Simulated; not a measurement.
## Te2Au, space group C2/m: a convergence test of the k-point mesh, step by step

Computed with the DFT code, driven from Python.

Run as a notebook:

In [1]:
```python
import csv
import warnings

import dft as az
from pymatgen.core import Lattice, Structure
from pymatgen.io.ase import AseAtomsAdaptor
```

In [2]:
```python
params = {
    'functional': 'pbesol',
    'cutoff': 510,
    'occupations': 'fermi_dirac',
    'sigma': 0.15,
}
```

In [3]:
```python
warnings.simplefilter('ignore', az.DeckWarning)
```

In [4]:
```python
pmg_structure = Structure(
    Lattice([(3.59735, -2.2073, 0.0), (3.59735, 2.2073, 0.0), (-0.00336, 0.0, 5.0703)]),
    ['Te', 'Te', 'Au'],
    [
        (0.68935, 0.68935, 0.28833),
        (0.31065, 0.31065, 0.71167),
        (0.0, 0.0, 0.0),
    ],
)
system = az.Crystal.from_ase(AseAtomsAdaptor.get_atoms(pmg_structure))
```

In [5]:
```python
model = (
    system.calculation()
    .functional(params['functional'])
    .basis(params['cutoff'])
    .occupations(params['occupations'], width=params['sigma'])
    .stress()
)

rows = []
for value in [0.8, 0.6, 0.5, 0.4, 0.33]:
    report = model.kpoints(spacing=value).run().report
    rows.append((value, report['free_energy_ev'] / len(report['lattice']['sites']), report['n_iterations'], sum(report['stress_gpa'][i][i] for i in range(3)) / 3, report['n_kpoints']))
```

In [6]:
```python
with open('kconv.csv', 'w', newline='') as handle:
    writer = csv.writer(handle)
    writer.writerow(['spacing (1/A)', 'F/atom (eV)', 'iterations', 'P (GPa)', 'k-points'])
    writer.writerows([round(v, 5) if isinstance(v, float) else v for v in row] for row in rows)
```

In [7]:
```python
for row in rows[:-1]:
    shift = 1000 * (row[1] - rows[-1][1])
    print(f'{row[0]}: {shift:+.2f} meV/atom' + ('  (within 2 meV)' if abs(shift) < 2 else ''))
```
```text
0.8: -11.81 meV/atom
0.6: -9.10 meV/atom
0.5: -5.53 meV/atom
0.4: +0.34 meV/atom  (within 2 meV)
```

`kconv.csv`, as written:
```csv
spacing (1/A),F/atom (eV),iterations,P (GPa),k-points
0.8,-8936.80558,6,-2.23769,8
0.6,-8936.80287,6,-2.1482,10
0.5,-8936.7993,7,-2.33053,17
0.4,-8936.79343,7,-2.26686,33
0.33,-8936.79377,7,-2.30179,47
```

From a spacing of 0.4 (5×5×4) on it stays within 2 meV an atom of the value at a spacing of 0.33 (6×6×4); the first row (a spacing of 0.8 (3×3×2)) is off by 11.8 meV and the last but one by 0.34 meV. That rests on few rows after larger swings, so the series isn't shown to be converged. This holds for F at a smearing of 0.15 eV; a narrower one needs a denser mesh. The pressure moves from -2.24 to -2.30 GPa.

Caveats:
- A Fermi-Dirac width this large means warm electrons, whose thermal share enters the free energy.
- Pressure is positive in compression.
- Spin-orbit coupling, which matters for elements this heavy, is left out.
- The starting cell is as deposited in a crystallographic database; the results hold for this polymorph, which needn't be the stable one.
- Shifts are counted from the finest mesh, which is itself no proven limit.
- Hardware and time: 23 s on 1 thread of Arm Neoverse V1, on a shared host, peak memory 0.55 GiB.
